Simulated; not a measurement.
Runs of the program on SnS. The structure is cubic, space group Fm-3m (No. 225). The conventional cell has a = 5.800 Å, b = 5.800 Å, c = 5.800 Å, α = 90.00°, β = 90.00°, γ = 90.00°. Sn (site symmetry m-3m) is surrounded by 6 S at 2.90 Å. Around S (site symmetry m-3m) lie 6 Sn at 2.90 Å. Measurements of this composition are mostly on another form, of space group No. 62.

| task | level | spin | cell | k mesh | smearing | atoms under strain | points for each segment of the path | gap on the mesh (eV) | pressure (GPa) | relaxed volume (Å³/atom) |
| --- | --- | --- | --- | --- | --- | --- | --- | --- | --- | --- |
| elastic constants | LDA | off | as given | 6 × 6 × 6 | fixed | clamped | - | 0.67 | -3.7 | - |
| relaxation of cell and atoms | BLYP+D4 | off | relaxed | 8 × 8 × 8 | fermi-dirac 0.05 eV | - | - | 0.01 | 0.0 | 26.84 |
| Born charges | LDA | off | as given | 8 × 8 × 8 | fixed | - | - | 0.66 | - | - |
| relaxation of cell and atoms | revPBE+D4 | off | relaxed | 8 × 8 × 8 | fermi-dirac 0.05 eV | - | - | 0.65 | 0.0 | 23.85 |
| band structure | revPBE | off | as given | 8 × 8 × 8 | fermi-dirac 0.05 eV | - | 14 | - | 2.6 | - |
| relaxation of cell and atoms | BLYP+D3(BJ) | off | relaxed | 8 × 8 × 8 | fermi-dirac 0.05 eV | - | - | 0.36 | 0.0 | (b) |
| band structure | BLYP | off | as given | 8 × 8 × 8 | fermi-dirac 0.05 eV | - | 14 | 0.40 | 5.6 | - |
| band structure | PBEsol | off | as given | 8 × 8 × 8 | fermi-dirac 0.05 eV | - | 14 | - | -1.8 | - |
| relaxation of cell and atoms | RPBE | off | relaxed | 8 × 8 × 8 | fermi-dirac 0.05 eV | - | - | 0.31 | 0.0 | 25.82 |
| band structure | PBEsol | SOC, no magnetisation | as given | 6 × 6 × 6 | fermi-dirac 0.05 eV | - | 14 | - | -2.2 | - |
| band structure | LDA | SOC, no magnetisation | as given | 6 × 6 × 6 | fermi-dirac 0.05 eV | - | 14 | - | -3.8 | - |
| relaxation of cell and atoms | revPBE+D3(BJ) | off | relaxed | 8 × 8 × 8 | fermi-dirac 0.05 eV | - | - | 0.66 | 0.0 | (a) |

Alike in all rows: potentials or basis built-in PAW; cutoff (eV) 420.

Task: Estimate the missing entries.

Result: (a) 23.68; (b) 24.61.

Caveats: the PAW data sets come from PBE, with cores solved anew for the run's functional, which leaves a small shift of forces and pressure; spin-orbit coupling is left out, which moves the levels of the heavy elements (some runs); the plane-wave basis is chosen anew once the cell has moved, so the energies of steps on either side of that aren't comparable (some runs); the cell is more than 3 GPa from zero pressure, which shifts response properties (some runs); the volume moved by +10 % from the deposited cell, more than functionals usually miss (some runs); the k mesh misses the band edges, so the gap on the mesh is wider than the one along the path (some runs).

A k mesh can miss the band edges, and rows without SOC leave out spin-orbit coupling on Sn.

Runs at the PBE level aren't shown here.

Run times: 12 timed runs behind this (inputs of 2 atoms) took 2.1 to 81 s of wall time each (median 4 s), on 2 threads of Arm Neoverse V1. Among them: revPBE band structure, 2.1 s; PBEsol band structure, 2.3 s; LDA elastic-constant run, 3.8 s; RPBE cell relaxation, 4.3 s; BLYP+D4 cell relaxation, 10 s; PBEsol band structure with spin-orbit coupling, 19 s. Launch command: `dft run input.yaml --threads 2 --pin off --max-ram 5632MiB --backend cpu --events-out ev --progress --plain --runs-dir out`. The times give a sense of scale, and aren't a controlled comparison. The hosts were shared with other jobs. The program was a development build.
